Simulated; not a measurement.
# CaSi2: a trial structure relaxed

The task: take a trial cell of CaSi2 to zero force and stress.

Computed with an electronic-structure code (DFT PBE, scalar-relativistic, plane waves, PAW, unless a step's input says otherwise).

**1. Starting point**

It takes space group P6/mmm (No. 191, hexagonal). The conventional cell has a = 3.895 Å, b = 3.895 Å, c = 2.344 Å, α = 90.00°, β = 90.00°, γ = 120.00°. Around Ca (site symmetry 6/mmm) lie 2 Ca at 2.34 Å and 12 Si at 2.54 Å. Si (site symmetry -6m2) is surrounded by 5 Si at 2.25 to 2.34 Å and 6 Ca at 2.54 Å.

Coordinates:

```
Ca Si
1.0
     3.89458    0.00000    0.00000
    -1.94729    3.37280    0.00000
     0.00000    0.00000    2.34370
Ca Si
1 2
Cartesian
  0.0000 0.0000 0.0000
  0.0000 2.2485 1.1718
  1.9473 1.1243 1.1718
```

The cell is invented: 5-connected net of one element, guests in its cages (P6/mmm, No. 191). Lengths come from tabulated atomic sizes and are only a guess.

**2. The guess as it stands, on a coarse mesh**

File input.yaml:

```yaml
crystal:
  lattice:
    - [3.89457599, 0.0, 0.0]
    - [-1.947288, 3.37280175, 0.0]
    - [0.0, 0.0, 2.34369825]
  atoms:
    - { symbol: Ca, position: [0.0, 0.0, 0.0] }
    - { symbol: Si, position: [0.33333333, 0.66666667, 0.5] }
    - { symbol: Si, position: [0.66666667, 0.33333333, 0.5] }
basis:
  ecutwfc: 420
kpoints:
  mp_grid: { grid: [6, 6, 8] }
hamiltonian:
  xc: pbe
scf:
  occupations: { method: gaussian, width: 0.1 }
  lower_state_search: "off"
output:
  forces: true
  stress: true
  eigenvalues: true
```

Started as:

```console
dft run input.yaml --threads 1 --pin off --max-ram 2048MiB --backend cpu --events-out ev --progress --plain --runs-dir out
```

The log of the run, cut to the lines that bear on the results:

```text
[...]
SCF converged after 6 iterations
Free energy (F): -3082.246098 eV
[...]
E sigma→0 (E₀):  -3082.239117 eV
Entropy (-TS):   -0.013962 eV (-4.654 meV/atom)
Fermi energy:    18.591992 eV
[...]
--- Forces (eV/Å), atoms counted from 1 ---
  atom   1  Ca     0.00000000     0.00000000     0.00000000
  atom   2  Si     0.00000000    -0.00000000    -0.00000000
  atom   3  Si     0.00000000     0.00000000     0.00000000
[...]
--- Stress (GPa, compression-positive) ---
      131.436870      -0.000000       0.000000
       -0.000000     131.436870      -0.000000
        0.000000      -0.000000     138.716044
  P = ⅓ Tr σ = 133.8633 GPa (1338.633 kbar)
--- Band table (eV; the first three rows and the last of 35) ---
  k-point 0: bands = ["-21.8950", "-3.2348", "-3.2348", "-0.4443", "3.5068", "11.6445", "11.6445", "14.0013", "18.7119", "20.0523", "20.0523", "26.4540", "26.4540", "27.1411", "27.1411", "27.4344", "27.6576"]
[...]
```

It took 1.6 s on 1 thread of AMD EPYC 7R43 (Zen 3), shared host; peak memory 0.34 GiB.

From the probe: pressure 133.9 GPa, largest force 0.00 eV/Å, gap on this mesh none (metal). A guess like this is first relaxed loosely on the coarse mesh.

**3. Coarse relaxation**

Edit input.yaml of step 2 so:

```diff
@@ -22 +22,6 @@
   eigenvalues: true
+relax:
+  adjacent_minimum: "off"
+  f_tol: 0.04
+  max_steps: 70
+  cell: { stress_tol: 0.4 }
```

Started as:

```console
dft run input.yaml --threads 1 --pin off --max-ram 2048MiB --backend cpu --events-out ev --progress --plain --runs-dir out
```

The log of the run:

```text
Warning: RAYON_NUM_THREADS=1 ignored (pool sized by the plan → 1); use --threads N
Engine: dft, x86_64-unknown-linux-gnu
Pseudopotentials: kind: paw
Pseudopotential: Ca, paw, valence charge 10, recommended cutoff 420 eV (normal), Ca.paw
Pseudopotential: Si, paw, valence charge 4, recommended cutoff 420 eV (normal), Si.paw
Functional definition: PBE
  parameter kappa = 0.804
  parameter beta = 0.06672455060314922
  exchange = pbe_x(kappa = kappa, mu = beta*pi^2/3)
  correlation = pbe_c(beta = beta)
Crystal: 3 atoms, lattice volume = 30.786 Å³
Basis set: ecut = 420 eV, 619 PW (Γ), exchange–correlation on 54×54×32 points (8 copies of the dense FFT grid, shifted against one another)
Bands: 13, of which v1, the nominal top of the filled ones, is band 9 counted from 1 (8 counted from 0)
Symmetry: 24 space group operations
Space group: P6/mmm (ITA 191), of the structure as read, at distance tolerance 3.1e-5 Å
k-points: 35 of 288
Non-local potential: Ca, projectors of the file, l = 0: 3, l = 1: 2, l = 2: 2
Non-local potential: Si, projectors of the file, l = 0: 2, l = 1: 2, l = 2: 2
PAW form: soft (Blöchl's): semilocal exchange-correlation on the pseudo side does not see the compensation charge
PAW one-centre angular grid: Ca, 110 points (default); XC on 64 Gauss nodes
PAW one-centre angular grid: Si, 110 points (default); XC on 64 Gauss nodes
Initial density: superposition of atomic densities (neutral atoms: chi_scale 0, normalization atom), corrected by the library's trained network
Initial wavefunctions: pseudopotential atomic-orbital guess
Functional: x = pbe(κ = 0.804, μ = 0.2195149727645171), c = pbe(β = 0.06672455060314922)
SCF iter   1: F=—  HF=-3082.268565 eV  |F-HF|=—  |Δ(HF+E_count)|=         —  Δρ=1.24e-2  dr2=6.63e-2  ethr=1.77e-3  ⟨swp⟩=6.9  Hψ=7360  notcnv=0  defer=16
automatic band count: the SCF goes on with 17 bands, as 13 were too few: the levels above may hold too much charge
preconditioner: auto → none  [metal: Δε(μ)=0.065 eV  Ē_g=17.632 eV  σ=0.100 eV  W_gap=0.32  n_scr=6 (ndim 8)  ℏωp=26.8 eV  f_vac=0.000  D(μ)=2.76/eV (n_scr^D=32)  sad-step TF]
SCF iter   2: F=—  HF=-3082.250452 eV  |F-HF|=—  |Δ(HF+E_count)|=   1.81e-2  Δρ=5.66e-3  dr2=1.33e-2  ethr=3.68e-4  ⟨swp⟩=2.0  Hψ=1047  notcnv=0  defer=55
SCF iter   3: F=—  HF=-3082.246226 eV  |F-HF|=—  |Δ(HF+E_count)|=   4.23e-3  Δρ=7.27e-4  dr2=9.11e-5  ethr=7.40e-5  ⟨swp⟩=2.7  Hψ=996  notcnv=0  defer=55
SCF iter   4: F=—  HF=-3082.246223 eV  |F-HF|=—  |Δ(HF+E_count)|=   3.01e-6  Δρ=1.34e-4  dr2=9.00e-6  ethr=5.06e-7  ⟨swp⟩=2.2  Hψ=831  notcnv=0  defer=55
SCF iter   5: F=—  HF=-3082.246098 eV  |F-HF|=—  |Δ(HF+E_count)|=   1.25e-4  Δρ=3.03e-5  dr2=1.62e-7  ethr=5.00e-8  ⟨swp⟩=2.0  Hψ=841  notcnv=0  defer=55
SCF iter   6: F=-3082.246098 eV  HF=-3082.246098 eV  |F-HF|=3.26e-9  |Δ(HF+E_count)|=   5.03e-8  Δρ=5.41e-6  dr2=2.52e-9  ethr=5.56e-10  ⟨swp⟩=8.5  Hψ=2843  notcnv=0
SCF 1 converged in 6 iterations: F = -3082.246098 eV  dr2 = 2.52e-9
relax step   1: F+E_penalty+E_count = -3082.24609791 eV  Δ(F+E_penalty+E_count) = +0.000e0 eV  max|allowed force component| = 1.203e-16 eV/Å  Δτ_max = 0.0000 Å  P = +133.863 GPa  Ω = 30.786 Å³  (6 SCF iters, dr2 threshold 1.00e-7 eV, accepted)
Crystal: 3 atoms, lattice volume = 35.318 Å³
Basis set: ecut = 420 eV, 681 PW (Γ), exchange–correlation on 54×54×32 points (8 copies of the dense FFT grid, shifted against one another)
Bands: 17, of which v1, the nominal top of the filled ones, is band 9 counted from 1 (8 counted from 0)
Initial density: handed on by an earlier stage of this run
Initial wavefunctions: those handed on with the density
iter 1 solved again at ethr=6.51e-5 eV; its pass at ethr=3.10e-3 eV (dr2=1.17e-2 eV) is discarded
SCF iter   1: F=—  HF=-3085.190882 eV  |F-HF|=—  |Δ(HF+E_count)|=         —  Δρ=6.45e-3  dr2=1.18e-2  ethr=6.51e-5  ⟨swp⟩=1.4  Hψ=3835  notcnv=0
preconditioner: auto → none  [metal: Δε(μ)=0.063 eV  Ē_g=16.842 eV  σ=0.100 eV  W_gap=0.34  n_scr=6 (ndim 8)  ℏωp=25.0 eV  f_vac=0.000  D(μ)=1.55/eV (n_scr^D=8)]
SCF iter   2: F=—  HF=-3085.183484 eV  |F-HF|=—  |Δ(HF+E_count)|=   7.40e-3  Δρ=3.28e-3  dr2=2.13e-3  ethr=6.51e-5  ⟨swp⟩=2.3  Hψ=791  notcnv=0
SCF iter   3: F=—  HF=-3085.182136 eV  |F-HF|=—  |Δ(HF+E_count)|=   1.35e-3  Δρ=1.21e-3  dr2=9.45e-4  ethr=1.18e-5  ⟨swp⟩=2.0  Hψ=905  notcnv=0
SCF iter   4: F=—  HF=-3085.181780 eV  |F-HF|=—  |Δ(HF+E_count)|=   3.56e-4  Δρ=2.13e-4  dr2=7.33e-6  ethr=5.25e-6  ⟨swp⟩=2.5  Hψ=865  notcnv=0
SCF iter   5: F=—  HF=-3085.181790 eV  |F-HF|=—  |Δ(HF+E_count)|=   1.03e-5  Δρ=4.26e-5  dr2=1.41e-7  ethr=1.67e-9  ⟨swp⟩=4.1  Hψ=3129  notcnv=0
SCF iter   6: F=-3085.181790 eV  HF=-3085.181790 eV  |F-HF|=3.10e-9  |Δ(HF+E_count)|=   2.00e-7  Δρ=3.06e-6  dr2=4.39e-9  ethr=7.84e-10  ⟨swp⟩=2.0  Hψ=1835  notcnv=0
SCF 2 converged in 6 iterations: F = -3085.181790 eV  dr2 = 4.39e-9
relax step   2: F+E_penalty+E_count = -3085.18179016 eV  Δ(F+E_penalty+E_count) = -2.936e0 eV  max|allowed force component| = 1.480e-16 eV/Å  Δτ_max = 0.0000 Å  P = +77.999 GPa  Ω = 35.318 Å³  energy of the carried Pulay correction = -1.260e-3 eV  (6 SCF iters, dr2 threshold 3.00e-7 eV, accepted)
Crystal: 3 atoms, lattice volume = 39.791 Å³
Basis set: ecut = 420 eV, 783 PW (Γ), exchange–correlation on 54×54×32 points (8 copies of the dense FFT grid, shifted against one another)
iter 1 solved again at ethr=8.61e-5 eV; its pass at ethr=3.10e-3 eV (dr2=1.55e-2 eV) is discarded
SCF iter   1: F=—  HF=-3086.869429 eV  |F-HF|=—  |Δ(HF+E_count)|=         —  Δρ=5.12e-3  dr2=1.57e-2  ethr=8.61e-5  ⟨swp⟩=1.2  Hψ=3810  notcnv=0
preconditioner: auto → none  [metal: Δε(μ)=0.077 eV  Ē_g=16.229 eV  σ=0.100 eV  W_gap=0.38  n_scr=6 (ndim 8)  ℏωp=23.5 eV  f_vac=0.000  D(μ)=1.31/eV (n_scr^D=8)]
SCF iter   2: F=—  HF=-3086.863008 eV  |F-HF|=—  |Δ(HF+E_count)|=   6.42e-3  Δρ=2.69e-3  dr2=2.26e-3  ethr=8.61e-5  ⟨swp⟩=2.5  Hψ=1046  notcnv=0
SCF iter   3: F=—  HF=-3086.862042 eV  |F-HF|=—  |Δ(HF+E_count)|=   9.66e-4  Δρ=1.06e-3  dr2=3.78e-4  ethr=1.26e-5  ⟨swp⟩=2.7  Hψ=915  notcnv=0
SCF iter   4: F=—  HF=-3086.861841 eV  |F-HF|=—  |Δ(HF+E_count)|=   2.02e-4  Δρ=1.66e-4  dr2=5.63e-6  ethr=2.10e-6  ⟨swp⟩=2.7  Hψ=901  notcnv=0
SCF iter   5: F=—  HF=-3086.861944 eV  |F-HF|=—  |Δ(HF+E_count)|=   1.03e-4  Δρ=2.87e-5  dr2=8.41e-8  ethr=1.67e-9  ⟨swp⟩=4.0  Hψ=3046  notcnv=0
SCF iter   6: F=-3086.861944 eV  HF=-3086.861944 eV  |F-HF|=2.97e-9  |Δ(HF+E_count)|=   1.09e-7  Δρ=2.40e-6  dr2=4.05e-9  ethr=4.67e-10  ⟨swp⟩=2.0  Hψ=1904  notcnv=0
SCF 3 converged in 6 iterations: F = -3086.861944 eV  dr2 = 4.05e-9
relax step   3: F+E_penalty+E_count = -3086.86194396 eV  Δ(F+E_penalty+E_count) = -1.680e0 eV  max|allowed force component| = 4.503e-16 eV/Å  Δτ_max = 0.0000 Å  P = +44.256 GPa  Ω = 39.791 Å³  energy of the carried Pulay correction = -2.341e-3 eV  (6 SCF iters, dr2 threshold 3.00e-7 eV, accepted)
[... from here on, the SCF cycles and remarks between the steps are left out ...]
relax step   4: F+E_penalty+E_count = -3087.81194340 eV  Δ(F+E_penalty+E_count) = -9.500e-1 eV  max|allowed force component| = 1.789e-16 eV/Å  Δτ_max = 0.0000 Å  P = +23.252 GPa  Ω = 44.337 Å³  energy of the carried Pulay correction = -3.307e-3 eV  (6 SCF iters, dr2 threshold 3.00e-7 eV, accepted)
relax step   5: F+E_penalty+E_count = -3088.28494800 eV  Δ(F+E_penalty+E_count) = -4.730e-1 eV  max|allowed force component| = 1.480e-16 eV/Å  Δτ_max = 0.0000 Å  P = +10.469 GPa  Ω = 48.813 Å³  energy of the carried Pulay correction = -4.148e-3 eV  (5 SCF iters, dr2 threshold 3.00e-7 eV, accepted)
relax step   6: F+E_penalty+E_count = -3088.47926868 eV  Δ(F+E_penalty+E_count) = -1.943e-1 eV  max|allowed force component| = 1.974e-16 eV/Å  Δτ_max = 0.0000 Å  P = +3.777 GPa  Ω = 52.894 Å³  energy of the carried Pulay correction = -4.831e-3 eV  (6 SCF iters, dr2 threshold 3.00e-7 eV, accepted)
relax step   7: F+E_penalty+E_count = -3088.53872970 eV  Δ(F+E_penalty+E_count) = -5.946e-2 eV  max|allowed force component| = 7.155e-16 eV/Å  Δτ_max = 0.0000 Å  P = -0.017 GPa  Ω = 55.822 Å³  energy of the carried Pulay correction = -5.265e-3 eV  (6 SCF iters, dr2 threshold 3.00e-7 eV, accepted)
relax step   8: F+E_penalty+E_count = -3088.54620559 eV  Δ(F+E_penalty+E_count) = -7.476e-3 eV  max|allowed force component| = 3.331e-16 eV/Å  Δτ_max = 0.0000 Å  P = -0.113 GPa  Ω = 56.041 Å³  energy of the carried Pulay correction = -5.278e-3 eV  (4 SCF iters, dr2 threshold 3.00e-7 eV, accepted)
relax step   9: F+E_penalty+E_count = -3088.65961601 eV  Δ(F+E_penalty+E_count) = -1.134e-1 eV  max|allowed force component| = 4.071e-16 eV/Å  Δτ_max = 0.0000 Å  P = +1.826 GPa  Ω = 56.041 Å³  stress off target by 3.63e0 GPa  SCF on the basis re-selected at this cell (its energy is not comparable with the rows above)  (6 SCF iters)
relax step  10: F+E_penalty+E_count = -3088.69622096 eV  Δ(F+E_penalty+E_count) = -3.660e-2 eV  max|allowed force component| = 5.551e-16 eV/Å  Δτ_max = 0.0000 Å  P = +0.687 GPa  Ω = 57.645 Å³  energy of the carried Pulay correction = -1.624e-4 eV  (5 SCF iters, dr2 threshold 3.00e-7 eV, accepted)
relax step  11: F+E_penalty+E_count = -3088.74566917 eV  Δ(F+E_penalty+E_count) = -4.945e-2 eV  max|allowed force component| = 1.357e-16 eV/Å  Δτ_max = 0.0000 Å  P = -0.235 GPa  Ω = 58.636 Å³  energy of the carried Pulay correction = -2.719e-4 eV  (5 SCF iters, dr2 threshold 3.00e-7 eV, accepted)
relax step  12: F+E_penalty+E_count = -3088.81109861 eV  Δ(F+E_penalty+E_count) = -6.543e-2 eV  max|allowed force component| = 4.318e-16 eV/Å  Δτ_max = 0.0000 Å  P = -0.309 GPa  Ω = 58.965 Å³  energy of the carried Pulay correction = -2.900e-4 eV  (6 SCF iters, dr2 threshold 3.00e-7 eV, accepted)
relax step  13: F+E_penalty+E_count = -3088.90206845 eV  Δ(F+E_penalty+E_count) = -9.097e-2 eV  max|allowed force component| = 1.160e-15 eV/Å  Δτ_max = 0.0000 Å  P = -0.045 GPa  Ω = 59.008 Å³  energy of the carried Pulay correction = -2.626e-4 eV  (6 SCF iters, dr2 threshold 3.00e-7 eV, accepted)
relax step  14: F+E_penalty+E_count = -3089.01352928 eV  Δ(F+E_penalty+E_count) = -1.115e-1 eV  max|allowed force component| = 9.622e-16 eV/Å  Δτ_max = 0.0000 Å  P = +0.290 GPa  Ω = 59.038 Å³  energy of the carried Pulay correction = -2.328e-4 eV  (5 SCF iters, dr2 threshold 3.00e-7 eV, accepted)
relax step  15: F+E_penalty+E_count = -3089.16171168 eV  Δ(F+E_penalty+E_count) = -1.482e-1 eV  max|allowed force component| = 1.036e-15 eV/Å  Δτ_max = 0.0000 Å  P = +0.874 GPa  Ω = 58.796 Å³  energy of the carried Pulay correction = -1.594e-4 eV  (5 SCF iters, dr2 threshold 3.00e-7 eV, accepted)
relax step  16: F+E_penalty+E_count = -3089.27311627 eV  Δ(F+E_penalty+E_count) = -1.114e-1 eV  max|allowed force component| = 4.318e-16 eV/Å  Δτ_max = 0.0000 Å  P = +1.952 GPa  Ω = 58.412 Å³  energy of the carried Pulay correction = -6.552e-5 eV  (5 SCF iters, dr2 threshold 3.00e-7 eV, accepted)
relax step  17: F+E_penalty+E_count = -3089.34001047 eV  Δ(F+E_penalty+E_count) = -6.689e-2 eV  max|allowed force component| = 2.899e-16 eV/Å  Δτ_max = 0.0000 Å  P = +1.376 GPa  Ω = 59.324 Å³  energy of the carried Pulay correction = -1.752e-4 eV  (5 SCF iters, dr2 threshold 3.00e-7 eV, accepted)
relax step  18: F+E_penalty+E_count = -3089.36932363 eV  Δ(F+E_penalty+E_count) = -2.931e-2 eV  max|allowed force component| = 2.776e-16 eV/Å  Δτ_max = 0.0000 Å  P = +0.170 GPa  Ω = 60.688 Å³  energy of the carried Pulay correction = -3.951e-4 eV  (5 SCF iters, dr2 threshold 3.00e-7 eV, accepted)
relax step  19: F+E_penalty+E_count = -3089.37115064 eV  Δ(F+E_penalty+E_count) = -1.827e-3 eV  max|allowed force component| = 6.045e-16 eV/Å  Δτ_max = 0.0000 Å  P = -0.104 GPa  Ω = 61.030 Å³  energy of the carried Pulay correction = -4.555e-4 eV  (4 SCF iters, dr2 threshold 3.00e-7 eV, accepted)
relax step  20: F+E_penalty+E_count = -3089.42562683 eV  Δ(F+E_penalty+E_count) = -5.448e-2 eV  max|allowed force component| = 6.199e-16 eV/Å  Δτ_max = 0.0000 Å  P = +0.663 GPa  Ω = 61.030 Å³  stress off target by 2.21e0 GPa  SCF on the basis re-selected at this cell (its energy is not comparable with the rows above)  (6 SCF iters)
relax step  21: F+E_penalty+E_count = -3089.43606528 eV  Δ(F+E_penalty+E_count) = -1.044e-2 eV  max|allowed force component| = 1.789e-16 eV/Å  Δτ_max = 0.0000 Å  P = +0.221 GPa  Ω = 61.841 Å³  energy of the carried Pulay correction = -9.114e-5 eV  (5 SCF iters, dr2 threshold 3.00e-7 eV, accepted)
relax step  22: F+E_penalty+E_count = -3089.43723579 eV  Δ(F+E_penalty+E_count) = -1.171e-3 eV  max|allowed force component| = 2.405e-16 eV/Å  Δτ_max = 0.0000 Å  P = +0.014 GPa  Ω = 62.225 Å³  energy of the carried Pulay correction = -1.382e-4 eV  (4 SCF iters, dr2 threshold 3.00e-7 eV, accepted)
iter 1 solved again at ethr=5.09e-7 eV; its pass at ethr=3.10e-3 eV (dr2=9.16e-5 eV) is discarded
SCF iter   1: F=—  HF=-3089.437424 eV  |F-HF|=—  |Δ(HF+E_count)|=         —  Δρ=3.33e-5  dr2=2.02e-7  ethr=5.09e-7  ⟨swp⟩=2.7  Hψ=5241  notcnv=0
preconditioner: auto → none  [metal: Δε(μ)=0.089 eV  Ē_g=8.570 eV  σ=0.100 eV  W_gap=0.42  n_scr=8 (ndim 8)  ℏωp=14.9 eV  f_vac=0.000  D(μ)=1.20/eV (n_scr^D=8)]
SCF iter   2: F=—  HF=-3089.437409 eV  |F-HF|=—  |Δ(HF+E_count)|=   1.43e-5  Δρ=1.68e-5  dr2=4.90e-8  ethr=1.12e-9  ⟨swp⟩=2.1  Hψ=869  notcnv=0
SCF iter   3: F=—  HF=-3089.437409 eV  |F-HF|=—  |Δ(HF+E_count)|=   1.88e-7  Δρ=1.65e-6  dr2=2.16e-9  ethr=2.72e-10  ⟨swp⟩=2.1  Hψ=781  notcnv=0
SCF iter   4: F=-3089.437409 eV  HF=-3089.437409 eV  |F-HF|=8.64e-11  |Δ(HF+E_count)|=  2.64e-11  Δρ=3.50e-7  dr2=1.37e-10  ethr=1.07e-11  ⟨swp⟩=4.9  Hψ=2084  notcnv=0
SCF 23 converged in 4 iterations: F = -3089.437409 eV  dr2 = 1.37e-10
relax step  23: F+E_penalty+E_count = -3089.43740945 eV  Δ(F+E_penalty+E_count) = -1.737e-4 eV  max|allowed force component| = 1.234e-16 eV/Å  Δτ_max = 0.0000 Å  P = +0.016 GPa  Ω = 62.225 Å³  stress off target by 1.22e-1 GPa  SCF on the basis re-selected at this cell (its energy is not comparable with the rows above)  (4 SCF iters)
basis re-selected at this cell: Δ(F+E_penalty+E_count) = -1.737e-4 eV, ΔP = +0.001 GPa vs the last step (what re-selecting the basis moved, of the pressure what is left beyond the Pulay correction that the steps carried, after the strain that the cell walked since its last selection, with what the two solves' SCF thresholds leave and, on support functions, any second-order correction that the steps lacked; it is no measure of the basis error at this ecutwfc). This SCF's stress stands 1.22e-1 GPa from its target on what of the cell is left free (relax.cell.stress_tol is 4.00e-1 GPa) and its largest allowed force component is 1.23e-16 eV/Å (relax.f_tol is 4.00e-2 eV/Å): within both
SCF converged after 4 iterations
Free energy (F): -3089.437409 eV
Harris-Foulkes:  -3089.437409 eV  (|F-HF|=8.64e-11)
Internal energy: -3089.431419 eV  (E = F + TS)
E sigma→0 (E₀):  -3089.434414 eV
Entropy (-TS):   -0.005990 eV (-1.997 meV/atom)
Fermi energy:    8.263323 eV
--- Per-component energies (eV) ---
  E_band       = -113.568495
  E_kinetic    = 359.792407
  E_local      = -786.669674  (includes V_loc(G=0)·N_el)
  E_nonlocal   = 115.169457
  E_hartree    = 266.601542
  E_xc         = -248.554073
  E_vxc        = -265.960629  (∫ρ·V_xc dr)
  E_paw        = -1883.517763  (= ΣΔE_a)
  E_vpaw       = -69.102968  (= ΣTr[D̂ρ^β])
  E_aug_tail   = 0.000006  (compensation charges beyond the density's cutoff)
  E_ewald      = -912.253321
  E_smearing   = -0.005990  (= −TS)
  E_closure    = 0.000000  (closes the sum)
  Σ components = -3089.437409   (vs F -3089.437409, Δ=0.00e0)
--- Forces (eV/Å), atoms counted from 1 ---
  atom   1  Ca     0.00000000     0.00000000     0.00000000
  atom   2  Si     0.00000000    -0.00000000     0.00000000
  atom   3  Si    -0.00000000     0.00000000    -0.00000000
  max |Σ_I F_I| component: 1.85e-17 eV/Å
--- Stress (GPa, compression-positive) ---
       -0.037272      -0.000000      -0.000000
        0.000000      -0.037272       0.000000
       -0.000000       0.000000       0.122005
  P = ⅓ Tr σ = 0.0158 GPa (0.158 kbar)
--- Band table (eV; the first three rows and the last of 35) ---
  k-point 0: bands = ["-32.6461", "-13.7212", "-13.6488", "-13.6488", "-3.3440", "5.5674", "5.5674", "5.7939", "7.3658", "8.0775", "9.5564", "9.5564", "11.8783", "11.8783", "12.2565", "12.4293", "12.4293"]
  k-point 1: bands = ["-32.6458", "-13.7304", "-13.6482", "-13.6482", "-3.2710", "5.1104", "5.6221", "5.6221", "7.4374", "8.8369", "9.3020", "9.3020", "12.0409", "12.0409", "12.3224", "12.3224", "12.6230"]
  k-point 2: bands = ["-32.6451", "-13.7523", "-13.6465", "-13.6465", "-3.0830", "4.0689", "5.7648", "5.7648", "7.6295", "8.8682", "8.8682", "10.0972", "11.2986", "11.2986", "12.3978", "13.3105", "13.3105"]
  k-point 34: bands = ["-32.6382", "-13.7520", "-13.6992", "-13.6992", "-0.2324", "-0.2324", "3.3193", "5.8898", "5.8898", "10.0437", "11.5252", "11.5252", "12.5457", "12.7733", "13.0708", "13.0708", "13.8575"]
--- Relaxed structure (20 steps of the walk, 20 accepted, 3 SCFs on fresh bases) ---
  F+E_penalty+E_count = -3089.43740945 eV   max|allowed force component| = 1.234e-16 eV/Å   (the final SCF, on the basis selected at the relaxed cell)
  cell:  # Å, volume = 62.2248 Å³
    - [4.110321179582422, 3.046666785009645e-9, -4.6471085286313114e-26]
    - [-2.055160592429701, 3.5596425577082633, -5.429553818004883e-17]
    - [-6.720961354390623e-33, -3.7728976503645625e-17, 4.252860441034408]
  atoms:
    - { symbol: Ca, position: [-5.6352663935015824e-34, -8.307516343374714e-35, 1.4836824602749686e-67] }
    - { symbol: Si, position: [0.3333333333333333, 0.6666666666666666, 0.5] }
    - { symbol: Si, position: [0.6666666666666667, 0.33333333333333337, 0.5] }
```

It took 53 s on 1 thread of AMD EPYC 7R43 (Zen 3), shared host; peak memory 0.39 GiB.

Step by step:

```csv
step,energy from step 1 (eV/cell),largest force component (eV/Å),pressure (GPa),volume (Å³)
1,0.0000,0.0000,133.86,30.79
2,-2.9357,0.0000,78.00,35.32
3,-4.6158,0.0000,44.26,39.79
4,-5.5658,0.0000,23.25,44.34
5,-6.0388,0.0000,10.47,48.81
6,-6.2332,0.0000,3.78,52.89
7,-6.2926,0.0000,-0.02,55.82
8,-6.3001,0.0000,-0.11,56.04
9,-6.4135,0.0000,1.83,56.04
10,-6.4501,0.0000,0.69,57.65
11,-6.4996,0.0000,-0.24,58.64
12,-6.5650,0.0000,-0.31,58.97
13,-6.6560,0.0000,-0.04,59.01
14,-6.7674,0.0000,0.29,59.04
15,-6.9156,0.0000,0.87,58.80
16,-7.0270,0.0000,1.95,58.41
17,-7.0939,0.0000,1.38,59.32
18,-7.1232,0.0000,0.17,60.69
19,-7.1251,0.0000,-0.10,61.03
20,-7.1795,0.0000,0.66,61.03
21,-7.1900,0.0000,0.22,61.84
22,-7.1911,0.0000,0.01,62.22
23,-7.1913,0.0000,0.02,62.22
```

Step 1 is the start. Steps 9, 20, 23 each repeat the geometry before them on a plane-wave basis chosen anew, so the energy can jump there without any move.

|  | before | after | change |
| --- | --- | --- | --- |
| a (Å) | 3.895 | 4.110 | +5.5 % |
| b (Å) | 3.895 | 4.110 | +5.5 % |
| c (Å) | 2.344 | 4.253 | +81.5 % |
| volume (Å³/atom) | 10.26 | 20.74 | +102.1 % |
| shortest distance (Å) | 2.249 | 2.373 | +5.5 % |
| space group (0.01 Å) | P6/mmm | P6/mmm | same |

The run keeps the 24 symmetry operations of the start, so it could not have lowered the symmetry.

(Part 1 of 2 ends here.)
